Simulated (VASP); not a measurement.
B2Ru:

```
Ru B
1.0
     2.86500    0.00000    0.00000
     0.00000    4.64500    0.00000
     0.00000    0.00000    4.04500
Ru B
2 4
Direct
  0.50000 0.50000 0.15080
  0.00000 0.00000 0.84920
  0.50000 0.69100 0.63900
  0.50000 0.30900 0.63900
  0.00000 0.19100 0.36100
  0.00000 0.80900 0.36100
```

| Quantity | Value |
| --- | --- |
| Program | VASP 6.6.1 |
| Task | single point |
| Functional | PBEsol |
| Potentials or basis | VASP PAW PBE potentials, release 64 (Ru_pv, B) |
| Cutoff | 520 eV |
| k mesh | 9 × 6 × 7 |
| Occupations | fermi-dirac, width 0.05 eV |
| Spin | no spin polarisation |

On this cell: pressure -4.6 GPa; largest force 0.488 eV/Å; band gap on the k mesh none (metal or under the smearing width).

The same run follows on a disturbed copy (atoms moved at random, drawn with an rms of 0.05 Å):

```
CELL_PARAMETERS angstrom
2.86500 0.00000 0.00000
0.00000 4.64500 0.00000
0.00000 0.00000 4.04500
ATOMIC_POSITIONS crystal
Ru 0.49275 0.49134 0.15072
Ru 0.01566 0.99017 0.84963
B 0.49029 0.69199 0.64180
B 0.49556 0.31284 0.64026
B 0.00608 0.19317 0.35059
B 0.99526 0.81871 0.37112
```

**Question.** What changes?

**Answer.** The energy (extrapolated to zero smearing) moves by +27.1 meV/atom; pressure -3.3 GPa; largest force 1.734 eV/Å; band gap on the k mesh none (metal or under the smearing width).

Forces on the atoms (eV/Å):
```
Ru   0.087  0.943  0.422
Ru  -0.552  1.199 -0.078
B    0.467  0.116 -0.417
B    0.253 -0.960 -0.086
B   -0.267  0.249  0.941
B    0.013 -1.548 -0.782
```

Stress tensor (GPa, compression positive):
```
-6.29 -0.04 -1.46
-0.04 -0.54  1.44
-1.46  1.44 -2.99
```

Caveats: the PAW data sets were made with another functional, which shifts forces and pressure a little.

Of two timed runs behind this (PBEsol single point; inputs of 6 atoms), the shorter took 30 s of wall time and the longer 65 s, on 2 MPI ranks of Intel Xeon Platinum 8559C (Emerald Rapids). Launch command: `mpirun -np 2 vasp_std > vasp.out`. The hosts were shared with other jobs.
